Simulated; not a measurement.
## Zr7TiO16: frames of a relaxation, Ti_Zr, charge +0, atoms relaxed at the host's cell

All numbers are calculated (PBEsol, no spin polarisation, no spin-orbit coupling; PAW set soft_2, 420 eV, k-mesh 2×2×2 shifted by half a step), not measured.

Positions in Å and forces in eV/Å; free energies count from the last frame.

```
24
Lattice="4.251 0.000 5.215 -5.128 5.211 0.007 -5.128 -5.211 0.007" Properties=species:S:1:pos:R:3:forces:R:3 pbc="T T T" step=1 dE=0.452eV
Ti    3.013   -0.225    4.124    0.947   -0.523    0.317
Zr   -2.115   -0.225    4.131    0.043    0.008    0.010
Zr   -1.676    2.831    1.520   -0.025    0.072   -0.036
Zr   -1.676   -2.380    1.520    0.048    0.017   -0.108
Zr   -4.329    2.380    3.710    0.107    0.147   -0.063
Zr   -4.329   -2.831    3.710    0.187   -0.208    0.166
Zr   -3.890    0.225    1.099    0.112   -0.004   -0.110
Zr   -9.019    0.225    1.106   -0.039   -0.047    0.000
O    -5.507    0.852    4.400   -1.502   -0.920   -0.257
O    -0.379    0.852    4.393   -0.063    0.032   -0.005
O    -5.068    1.754    1.789    0.027    0.069    0.000
O    -5.068   -3.457    1.789    0.031    0.060    0.048
O    -2.318    1.343    0.110    0.352   -0.446   -0.406
O    -7.447    1.343    0.117   -0.111   -0.008    0.003
O    -3.248    3.949    2.509    0.331    0.347    0.567
O    -3.248   -1.263    2.509   -0.005   -0.039   -0.014
O    -2.757    1.263    2.721   -0.006    0.008    0.014
O    -2.757   -3.949    2.721    0.362   -0.863    0.776
O     1.441   -1.343    5.113    0.736    0.556   -0.491
O    -3.687   -1.343    5.120   -0.028   -0.013    0.021
O    -0.937    3.457    3.441   -1.131    1.421    0.636
O    -0.937   -1.754    3.441    0.013    0.005   -0.042
O    -5.627   -0.852    0.837    0.019   -0.026   -0.030
O    -0.498   -0.852    0.830   -0.405    0.356   -0.995
```

```
24
Lattice="4.251 0.000 5.215 -5.128 5.211 0.007 -5.128 -5.211 0.007" Properties=species:S:1:pos:R:3:forces:R:3 pbc="T T T" step=3 dE=0.080eV
Ti    3.032   -0.250    4.125    0.557   -0.190   -0.053
Zr   -2.119   -0.227    4.139    0.027   -0.038   -0.007
Zr   -1.673    2.842    1.540   -0.162    0.037   -0.004
Zr   -1.674   -2.384    1.502    0.024   -0.021   -0.040
Zr   -4.351    2.376    3.710    0.045    0.026   -0.030
Zr   -4.315   -2.840    3.728    0.232   -0.235    0.039
Zr   -3.863    0.222    1.081    0.157    0.053   -0.064
Zr   -9.052    0.211    1.117    0.028   -0.037    0.057
O    -5.599    0.827    4.383   -0.050    0.007   -0.047
O    -0.391    0.868    4.400   -0.097    0.037   -0.010
O    -5.043    1.777    1.765   -0.074    0.032    0.028
O    -5.058   -3.442    1.814    0.030   -0.015    0.078
O    -2.277    1.317    0.098   -0.206    0.201    0.134
O    -7.501    1.340    0.125   -0.074   -0.035   -0.031
O    -3.228    3.963    2.543   -0.080   -0.083   -0.125
O    -3.245   -1.275    2.502    0.024   -0.042   -0.011
O    -2.762    1.264    2.730    0.030   -0.057    0.045
O    -2.730   -4.014    2.768   -0.112    0.073    0.048
O     1.498   -1.313    5.063   -0.102   -0.048    0.028
O    -3.689   -1.352    5.140    0.039    0.062   -0.045
O    -0.953    3.526    3.479   -0.258    0.218    0.026
O    -0.931   -1.734    3.415    0.008    0.034   -0.037
O    -5.600   -0.871    0.823   -0.020    0.035   -0.070
O    -0.539   -0.831    0.766    0.034   -0.012    0.087
```

```
24
Lattice="4.251 0.000 5.215 -5.128 5.211 0.007 -5.128 -5.211 0.007" Properties=species:S:1:pos:R:3:forces:R:3 pbc="T T T" step=7 dE=0.000eV
Ti    3.141   -0.286    4.144   -0.002    0.000    0.002
Zr   -2.118   -0.230    4.128   -0.002    0.001    0.000
Zr   -1.689    2.848    1.520   -0.003   -0.001   -0.002
Zr   -1.677   -2.391    1.497   -0.002   -0.001   -0.002
Zr   -4.336    2.397    3.702    0.002   -0.002    0.001
Zr   -4.281   -2.870    3.732    0.001    0.000    0.001
Zr   -3.862    0.224    1.080    0.003    0.000   -0.002
Zr   -9.038    0.217    1.138    0.001    0.001   -0.002
O    -5.614    0.855    4.406    0.000   -0.001   -0.001
O    -0.423    0.910    4.426    0.000    0.000    0.000
O    -5.077    1.740    1.795   -0.001    0.002    0.001
O    -5.082   -3.471    1.848   -0.001    0.001    0.000
O    -2.327    1.368    0.134   -0.001    0.001    0.002
O    -7.518    1.344    0.128   -0.001    0.001    0.000
O    -3.254    3.920    2.493    0.001    0.000    0.002
O    -3.242   -1.292    2.487   -0.001    0.000   -0.001
O    -2.769    1.256    2.739   -0.001   -0.001    0.001
O    -2.741   -4.022    2.783    0.001   -0.002    0.001
O     1.507   -1.302    5.056    0.002   -0.001    0.001
O    -3.689   -1.325    5.108    0.002    0.001   -0.001
O    -0.952    3.558    3.462    0.001    0.001    0.000
O    -0.914   -1.707    3.391    0.000    0.000   -0.001
O    -5.594   -0.891    0.801    0.002    0.001    0.001
O    -0.515   -0.852    0.758    0.000    0.001   -0.001
```

Cost: 4 timed runs behind this (inputs of 12 to 24 atoms) took 2.3 to 30 s of wall time each, on 8 threads of Arm Neoverse V1. Among them: PBEsol single point (24 atoms), 2.3 s; PBEsol cell relaxation (12 atoms), 27 s; PBEsol relaxation (24 atoms), 30 s. Launch command: `dft run input.yaml --threads 8 --pin off --max-ram 16384MiB --backend cpu --events-out ev --progress --plain --runs-dir out`. Each time covers all that its run computed. The machines were shared, so the times are rough. The program was a development build.
